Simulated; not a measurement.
# TePd (P6_3/mmc): reference runs

Reference runs on TePd: the cell as given and a disturbed copy.

Everything below comes from runs of the program. Logs are shortened: lines on timing, memory, paths and dates and some standing lists are left out, and cuts for length are marked.

### 1 The structure

It takes space group P6_3/mmc (No. 194, hexagonal). Conventional cell: a = 4.152 Å, b = 4.152 Å, c = 5.672 Å, α = 90.00°, β = 90.00°, γ = 120.00°. Te (site symmetry -6m2) has 6 Pd at 2.79 Å as nearest neighbours. Around Pd (site symmetry -3m) lie 6 Te at 2.79 Å and 2 Pd at 2.84 Å.

### 2 Single point, PBE

Contents of input.yaml:

```yaml
crystal:
  lattice:
    - [4.1521, 0.0, 0.0]
    - [-2.07605, 3.5958240791, 0.0]
    - [0.0, 0.0, 5.6719]
  atoms:
    - { symbol: Te, position: [0.6666666667, 0.3333333333, 0.75] }
    - { symbol: Te, position: [0.3333333333, 0.6666666667, 0.25] }
    - { symbol: Pd, position: [0.0, 0.0, 0.5] }
    - { symbol: Pd, position: [0.0, 0.0, 0.0] }
hamiltonian:
  xc: pbe
  pseudopotentials: { kind: paw }
kpoints:
  mp_grid: { grid: [7, 7, 5] }
scf:
  occupations: { method: fermi_dirac, width: 0.05 }
output:
  forces: true
  stress: true
  eigenvalues: true
```

Potentials or basis: built-in PAW.

Started as:

```sh
$ dft run input.yaml --threads 2 --pin off --max-ram 5120MiB --backend cpu --events-out ev --progress --plain --runs-dir out
```

What it wrote:

```text
Warning: RAYON_NUM_THREADS=2 ignored (pool sized by the plan → 2); use --threads N
Engine: dft, aarch64-unknown-linux-gnu
Pseudopotentials: kind: paw
Pseudopotential: Te, paw, valence charge 16, recommended cutoff 420 eV (normal), Te.paw
Pseudopotential: Pd, paw, valence charge 18, recommended cutoff 420 eV (normal), Pd.paw
Functional definition: PBE
  parameter kappa = 0.804
  parameter beta = 0.06672455060314922
  exchange = pbe_x(kappa = kappa, mu = beta*pi^2/3)
  correlation = pbe_c(beta = beta)
Crystal: 4 atoms, lattice volume = 84.683 Å³
Basis set: ecut = 420 eV, 1645 PW (Γ), exchange–correlation on 60×60×80 points (8 copies of the dense FFT grid, shifted against one another)
Bands: 41, of which v1, the nominal top of the filled ones, is band 34 counted from 1 (33 counted from 0)
Symmetry: 24 space group operations
Space group: P63/mmc (ITA 194), of the structure as read, at distance tolerance 4.4e-5 Å
k-points: 24 of 245
Non-local potential: Te, projectors of the file, l = 0: 2, l = 1: 2, l = 2: 2, l = 3: 2
Non-local potential: Pd, projectors of the file, l = 0: 2, l = 1: 2, l = 2: 2, l = 3: 1
PAW form: soft (Blöchl's): semilocal exchange-correlation on the pseudo side does not see the compensation charge
PAW one-centre angular grid: Te, 590 points (default); XC on 64 Gauss nodes
PAW one-centre angular grid: Pd, 590 points (default); XC on 64 Gauss nodes
Initial density: superposition of atomic densities (neutral atoms: chi_scale 0, normalization atom), corrected by the library's trained network
Initial wavefunctions: pseudopotential atomic-orbital guess
Functional: x = pbe(κ = 0.804, μ = 0.2195149727645171), c = pbe(β = 0.06672455060314922)
SCF iter   1: F=—  HF=-27906.977087 eV  |F-HF|=—  |Δ(HF+E_count)|=         —  Δρ=2.50e-3  dr2=4.50e-3  ethr=1.77e-3  ⟨swp⟩=6.5  Hψ=3960  notcnv=0  defer=7
preconditioner: auto → LDOS  [insulator: Δε(μ)=0.161 eV  Ē_g=8.703 eV  σ=0.050 eV  W_gap=0.67  n_scr=22 (ndim 8)  ℏωp=22.8 eV  f_vac=0.021  D(μ)=2.02/eV (n_scr^D=20)  ε∞_Penn≈7.9  β→1.0]
SCF iter   2: F=—  HF=-27906.977974 eV  |F-HF|=—  |Δ(HF+E_count)|=   8.87e-4  Δρ=1.16e-3  dr2=9.06e-4  ethr=6.62e-6  ⟨swp⟩=2.2  Hψ=2009  notcnv=0  defer=22
SCF iter   3: F=—  HF=-27906.977797 eV  |F-HF|=—  |Δ(HF+E_count)|=   1.77e-4  Δρ=3.67e-4  dr2=1.00e-4  ethr=1.33e-6  ⟨swp⟩=2.0  Hψ=1726  notcnv=0  defer=1
automatic band count: iteration 3 solves 40 bands in place of 41: the levels show a gap, and the empty bands left out lie too high to hold charge; the band table lists the bands solved (type scf.n_extra_bands for more)
SCF iter   4: F=—  HF=-27906.977780 eV  |F-HF|=—  |Δ(HF+E_count)|=   1.74e-5  Δρ=5.81e-5  dr2=2.46e-6  ethr=1.47e-7  ⟨swp⟩=2.0  Hψ=1301  notcnv=0  defer=1
SCF iter   5: F=—  HF=-27906.977783 eV  |F-HF|=—  |Δ(HF+E_count)|=   3.19e-6  Δρ=7.42e-6  dr2=4.55e-8  ethr=3.62e-9  ⟨swp⟩=2.0  Hψ=1602  notcnv=0  defer=1
SCF iter   6: F=-27906.977783 eV  HF=-27906.977783 eV  |F-HF|=5.78e-10  |Δ(HF+E_count)|=   2.10e-8  Δρ=1.31e-6  dr2=1.56e-9  ethr=6.69e-11  ⟨swp⟩=3.8  Hψ=4018  notcnv=0
SCF 1 converged in 6 iterations: F = -27906.977783 eV  dr2 = 1.56e-9
SCF converged after 6 iterations
Free energy (F): -27906.977783 eV
Harris-Foulkes:  -27906.977783 eV  (|F-HF|=5.78e-10)
Internal energy: -27906.960076 eV  (E = F + TS)
E sigma→0 (E₀):  -27906.968930 eV
Entropy (-TS):   -0.017707 eV (-4.427 meV/atom)
Fermi energy:    15.022333 eV
--- Per-component energies (eV) ---
  E_band       = -818.852643
  E_kinetic    = 1393.894906
  E_local      = -6527.848870  (includes V_loc(G=0)·N_el)
  E_nonlocal   = -184.658869
  E_hartree    = 3277.869363
  E_xc         = -587.786529
  E_vxc        = -634.144266  (∫ρ·V_xc dr)
  E_paw        = -16827.303939  (= ΣΔE_a)
  E_vpaw       = -1421.834248  (= ΣTr[D̂ρ^β])
  E_aug_tail   = 0.000066  (compensation charges beyond the density's cutoff)
  E_ewald      = -8451.126206
  E_smearing   = -0.017707  (= −TS)
  E_closure    = 0.000000  (closes the sum)
  Σ components = -27906.977783   (vs F -27906.977783, Δ=0.00e0)
--- Forces (eV/Å), atoms counted from 1 ---
  atom   1  Te    -0.00000000    -0.00000000     0.00000000
  atom   2  Te     0.00000000     0.00000000    -0.00000000
  atom   3  Pd     0.00000000     0.00000000    -0.00000000
  atom   4  Pd     0.00000000    -0.00000000     0.00000000
  max |Σ_I F_I| component: 5.78e-19 eV/Å
--- Stress (GPa, compression-positive) ---
        4.789081       0.000000      -0.000000
        0.000000       4.789081      -0.000000
       -0.000000      -0.000000       4.412071
  P = ⅓ Tr σ = 4.6634 GPa (46.634 kbar)
--- Band table (eV; the first three rows and the last of 24) ---
  k-point 0: bands = ["-69.6903", "-69.6780", "-35.5057", "-35.4615", "-35.4615", "-35.4459", "-35.4459", "-35.3443", "-22.5973", "-22.5973", "-22.5954", "-22.5954", "-22.5932", "-22.5932", "-22.5838", "-22.5834", "-22.5817", "-22.5817", "1.4931", "3.8715", "8.4563", "9.5298", "9.5298", "10.4778", "11.2895", "11.2895", "11.7458", "11.7458", "12.7856", "12.7856", "13.8845", "13.8845", "14.6840", "15.4649", "16.7564", "16.7564", "17.3546", "18.3475", "20.2109", "20.2109"]
  k-point 1: bands = ["-69.6891", "-69.6791", "-35.4904", "-35.4600", "-35.4600", "-35.4474", "-35.4474", "-35.3598", "-22.5973", "-22.5973", "-22.5960", "-22.5960", "-22.5916", "-22.5916", "-22.5837", "-22.5835", "-22.5827", "-22.5827", "1.6473", "3.5010", "9.0108", "9.6691", "9.6691", "10.6432", "11.3897", "11.3897", "11.3908", "11.3908", "12.4821", "12.4821", "14.1720", "14.4751", "14.4751", "14.5788", "16.6186", "16.6186", "17.8711", "19.0843", "20.2940", "20.2940"]
  k-point 2: bands = ["-69.6860", "-69.6822", "-35.4561", "-35.4561", "-35.4513", "-35.4513", "-35.4503", "-35.4004", "-22.5971", "-22.5971", "-22.5967", "-22.5967", "-22.5886", "-22.5886", "-22.5853", "-22.5853", "-22.5836", "-22.5835", "2.0930", "2.7674", "10.0738", "10.0738", "10.1805", "10.6947", "10.6947", "10.8722", "11.6715", "11.6715", "12.0639", "12.0639", "13.3275", "13.3344", "15.4079", "15.4079", "16.1733", "16.1733", "18.9455", "19.7536", "20.6077", "20.6077"]
  k-point 23: bands = ["-69.6860", "-69.6822", "-35.4576", "-35.4571", "-35.4527", "-35.4523", "-35.4501", "-35.4003", "-22.5959", "-22.5956", "-22.5951", "-22.5945", "-22.5900", "-22.5896", "-22.5890", "-22.5857", "-22.5804", "-22.5803", "3.1692", "3.2595", "9.0382", "9.1928", "9.7306", "10.2638", "10.6271", "10.9127", "11.6727", "11.9908", "12.0503", "12.2776", "12.5042", "12.6526", "13.0189", "13.3194", "16.3448", "16.9495", "19.9257", "20.0427", "20.8623", "21.2061"]
```

Run time: 3.1 s. Hardware: 2 threads of Arm Neoverse V1, shared host; peak memory 0.38 GiB.

What came out:

| Quantity | Value |
| --- | --- |
| Free energy | -27906.9778 eV |
| Pressure | 4.7 GPa |
| Band gap on the k mesh | none (metal or under the smearing width) |

Stress tensor (GPa, compression positive):
```
4.79 0.00 0.00
0.00 4.79 0.00
0.00 0.00 4.41
```

Spin-orbit coupling is left out, which matters for the levels of Te.

### 3 Single point, PBE (atoms moved at random, drawn with an rms of 0.05 Å)

Contents of input.yaml:

```yaml
crystal:
  lattice:
    - [4.1521, 0.0, 0.0]
    - [-2.07605, 3.5958240791, 0.0]
    - [0.0, 0.0, 5.6719]
  atoms:
    - { symbol: Te, position: [0.669435, 0.337275, 0.748934] }
    - { symbol: Te, position: [0.335467, 0.667464, 0.243508] }
    - { symbol: Pd, position: [0.015285, 0.011723, 0.508757] }
    - { symbol: Pd, position: [-0.013587, 0.004649, 0.000515] }
hamiltonian:
  xc: pbe
  pseudopotentials: { kind: paw }
kpoints:
  mp_grid: { grid: [7, 7, 5] }
scf:
  occupations: { method: fermi_dirac, width: 0.05 }
output:
  forces: true
  stress: true
  eigenvalues: true
```

Potentials or basis: built-in PAW.

Started as:

```sh
$ dft run input.yaml --threads 2 --pin off --max-ram 5120MiB --backend cpu --events-out ev --progress --plain --runs-dir out
```

What it wrote:

```text
Warning: RAYON_NUM_THREADS=2 ignored (pool sized by the plan → 2); use --threads N
Engine: dft, aarch64-unknown-linux-gnu
Pseudopotentials: kind: paw
Pseudopotential: Te, paw, valence charge 16, recommended cutoff 420 eV (normal), Te.paw
Pseudopotential: Pd, paw, valence charge 18, recommended cutoff 420 eV (normal), Pd.paw
Functional definition: PBE
  parameter kappa = 0.804
  parameter beta = 0.06672455060314922
  exchange = pbe_x(kappa = kappa, mu = beta*pi^2/3)
  correlation = pbe_c(beta = beta)
Crystal: 4 atoms, lattice volume = 84.683 Å³
Basis set: ecut = 420 eV, 1645 PW (Γ), exchange–correlation on 60×60×80 points (8 copies of the dense FFT grid, shifted against one another)
Bands: 41, of which v1, the nominal top of the filled ones, is band 34 counted from 1 (33 counted from 0)
Symmetry: 1 space group operations
Space group: P1 (ITA 1), of the structure as read, at distance tolerance 4.4e-5 Å
k-points: 123 of 245 (time reversal used)
Non-local potential: Te, projectors of the file, l = 0: 2, l = 1: 2, l = 2: 2, l = 3: 2
Non-local potential: Pd, projectors of the file, l = 0: 2, l = 1: 2, l = 2: 2, l = 3: 1
PAW form: soft (Blöchl's): semilocal exchange-correlation on the pseudo side does not see the compensation charge
PAW one-centre angular grid: Te, 590 points (default); XC on 64 Gauss nodes
PAW one-centre angular grid: Pd, 590 points (default); XC on 64 Gauss nodes
Initial density: superposition of atomic densities (neutral atoms: chi_scale 0, normalization atom), corrected by the library's trained network
Initial wavefunctions: pseudopotential atomic-orbital guess
Functional: x = pbe(κ = 0.804, μ = 0.2195149727645171), c = pbe(β = 0.06672455060314922)
SCF iter   1: F=—  HF=-27906.949621 eV  |F-HF|=—  |Δ(HF+E_count)|=         —  Δρ=2.52e-3  dr2=4.60e-3  ethr=1.77e-3  ⟨swp⟩=6.7  Hψ=20467  notcnv=0  defer=45
preconditioner: auto → LDOS  [insulator: Δε(μ)=0.116 eV  Ē_g=8.710 eV  σ=0.050 eV  W_gap=0.52  n_scr=22 (ndim 8)  ℏωp=22.8 eV  f_vac=0.021  D(μ)=2.04/eV (n_scr^D=20)  ε∞_Penn≈7.9  β→1.0]
SCF iter   2: F=—  HF=-27906.950496 eV  |F-HF|=—  |Δ(HF+E_count)|=   8.75e-4  Δρ=1.13e-3  dr2=8.63e-4  ethr=6.76e-6  ⟨swp⟩=2.1  Hψ=10344  notcnv=0  defer=135
SCF iter   3: F=—  HF=-27906.950330 eV  |F-HF|=—  |Δ(HF+E_count)|=   1.66e-4  Δρ=3.78e-4  dr2=1.09e-4  ethr=1.27e-6  ⟨swp⟩=2.0  Hψ=9045  notcnv=0  defer=135
SCF iter   4: F=—  HF=-27906.950309 eV  |F-HF|=—  |Δ(HF+E_count)|=   2.00e-5  Δρ=6.68e-5  dr2=3.30e-6  ethr=1.60e-7  ⟨swp⟩=2.1  Hψ=6827  notcnv=0  defer=14
automatic band count: iteration 4 solves 40 bands in place of 41: the levels show a gap, and the empty bands left out lie too high to hold charge; the band table lists the bands solved (type scf.n_extra_bands for more)
SCF iter   5: F=—  HF=-27906.950303 eV  |F-HF|=—  |Δ(HF+E_count)|=   6.04e-6  Δρ=1.53e-5  dr2=2.59e-7  ethr=4.85e-9  ⟨swp⟩=2.0  Hψ=8500  notcnv=0  defer=14
SCF iter   6: F=-27906.950303 eV  HF=-27906.950303 eV  |F-HF|=3.33e-9  |Δ(HF+E_count)|=   2.21e-8  Δρ=3.81e-6  dr2=1.59e-8  ethr=1.47e-10  ⟨swp⟩=14.6  Hψ=29288  notcnv=0
automatic band count: iteration 6 solves 41 bands in place of 40: the levels no longer show a gap clear of their residuals, so the SCF keeps every band
SCF 1 converged in 6 iterations: F = -27906.950303 eV  dr2 = 1.59e-8
SCF converged after 6 iterations
Free energy (F): -27906.950303 eV
Harris-Foulkes:  -27906.950303 eV  (|F-HF|=3.33e-9)
Internal energy: -27906.932537 eV  (E = F + TS)
E sigma→0 (E₀):  -27906.941420 eV
Entropy (-TS):   -0.017767 eV (-4.442 meV/atom)
Fermi energy:    15.022804 eV
--- Per-component energies (eV) ---
  E_band       = -819.145212
  E_kinetic    = 1394.032832
  E_local      = -6533.637579  (includes V_loc(G=0)·N_el)
  E_nonlocal   = -184.658954
  E_hartree    = 3280.591909
  E_xc         = -587.831404
  E_vxc        = -634.205239  (∫ρ·V_xc dr)
  E_paw        = -16827.322074  (= ΣΔE_a)
  E_vpaw       = -1421.861850  (= ΣTr[D̂ρ^β])
  E_aug_tail   = 0.000063  (compensation charges beyond the density's cutoff)
  E_ewald      = -8448.107330
  E_smearing   = -0.017767  (= −TS)
  E_closure    = 0.000000  (closes the sum)
  Σ components = -27906.950303   (vs F -27906.950303, Δ=0.00e0)
--- Forces (eV/Å), atoms counted from 1 ---
  atom   1  Te    -0.04064140     0.08372956     0.03565199
  atom   2  Te    -0.13374899     0.08386110     0.26096405
  atom   3  Pd    -0.06382425    -0.11378481    -0.44889091
  atom   4  Pd     0.23822426    -0.05382738     0.15227569
  max |Σ_I F_I| component: 2.15e-5 eV/Å
--- Stress (GPa, compression-positive) ---
        5.130265       0.196185       0.009467
        0.196185       4.986293      -0.013398
        0.009467      -0.013398       4.573654
  P = ⅓ Tr σ = 4.8967 GPa (48.967 kbar)
--- Band table (eV; the first three rows and the last of 123) ---
  k-point 0: bands = ["-69.7291", "-69.6524", "-35.5204", "-35.5045", "-35.4966", "-35.4239", "-35.4179", "-35.3435", "-22.6182", "-22.6179", "-22.6113", "-22.6074", "-22.6049", "-22.5760", "-22.5748", "-22.5672", "-22.5648", "-22.5635", "1.4892", "3.8655", "8.4555", "9.5161", "9.5300", "10.4773", "11.2778", "11.2837", "11.7272", "11.7291", "12.7200", "12.7556", "13.9199", "13.9396", "14.6831", "15.4612", "16.7360", "16.7683", "17.3810", "18.3415", "20.2095", "20.2447", "23.0999"]
  k-point 1: bands = ["-69.7289", "-69.6526", "-35.5073", "-35.5042", "-35.4962", "-35.4241", "-35.4182", "-35.3571", "-22.6182", "-22.6179", "-22.6111", "-22.6072", "-22.6049", "-22.5760", "-22.5748", "-22.5674", "-22.5649", "-22.5635", "1.6428", "3.4970", "9.0049", "9.6529", "9.6668", "10.6364", "11.3384", "11.3513", "11.4048", "11.4206", "12.4525", "12.4756", "14.1554", "14.4735", "14.5053", "14.6182", "16.6024", "16.6263", "17.8831", "19.0772", "20.2887", "20.3199", "22.3122"]
  k-point 2: bands = ["-69.7287", "-69.6529", "-35.5039", "-35.4962", "-35.4773", "-35.4245", "-35.4187", "-35.3869", "-22.6182", "-22.6180", "-22.6108", "-22.6068", "-22.6049", "-22.5760", "-22.5747", "-22.5678", "-22.5653", "-22.5635", "2.0842", "2.7691", "10.0286", "10.0460", "10.1866", "10.6799", "10.6923", "10.8675", "11.6571", "11.6702", "12.0618", "12.0720", "13.2501", "13.4426", "15.4113", "15.4137", "16.1699", "16.1792", "18.9442", "19.7440", "20.5945", "20.6135", "21.2756"]
  k-point 122: bands = ["-69.7289", "-69.6525", "-35.5072", "-35.5050", "-35.4974", "-35.4253", "-35.4190", "-35.3571", "-22.6181", "-22.6164", "-22.6111", "-22.6071", "-22.6042", "-22.5756", "-22.5734", "-22.5676", "-22.5652", "-22.5624", "2.6699", "3.4037", "8.9643", "9.4007", "9.8434", "10.3649", "10.6612", "11.2141", "11.3538", "12.0152", "12.0852", "12.3651", "12.5972", "13.1240", "13.3758", "14.4700", "15.0819", "16.3597", "19.0450", "19.6303", "20.3871", "21.7674", "21.8913"]
```

It took 21 s on 2 threads of Arm Neoverse V1, shared host; peak memory 0.55 GiB.

Results:

- Free energy: -27906.9503 eV
- Pressure: 4.9 GPa
- Largest force: 0.467 eV/Å
- Band gap on the k mesh: none (metal or under the smearing width)

Forces in eV/Å, atoms in the order of the input:
```
Te  -0.041  0.084  0.036
Te  -0.134  0.084  0.261
Pd  -0.064 -0.114 -0.449
Pd   0.238 -0.054  0.152
```

Spin-orbit coupling is left out, which matters for the levels of Te.
